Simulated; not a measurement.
A plane-wave DFT run (scalar-relativistic PAW potentials unless the input names others): input and command.

```yaml
crystal:
  lattice:
    - [3.34135328, 0.0, 0.0]
    - [0.0, 3.34135328, 0.0]
    - [0.0, 0.0, 3.34135328]
  atoms:
    - { symbol: Nb, position: [0.0, 0.0, 0.0] }
    - { symbol: Ru, position: [0.5, 0.5, 0.5] }
basis:
  ecutwfc: 420
kpoints:
  mp_grid: { grid: [0, 14, 14] }
hamiltonian:
  xc: pbe
scf:
  occupations: { method: gaussian, width: 0.1 }
  max_iter: 60
output:
  forces: true
  eigenvalues: true
  stress: true
```

```bash
dft run input.yaml --threads 1 --pin off --max-ram 1331MiB --backend cpu --events-out ev --progress --plain --runs-dir out
```

**Question.** Will this input run?

**Answer.** The program refuses it, because of a mesh with a zero (kpoints.mp_grid.grid: [14, 14, 14] → [0, 14, 14]). With the sound run's settings it is accepted.

Abridged log:
```
Error: invalid value for `kpoints.mp_grid.grid`: each dimension must be in 1..=255
```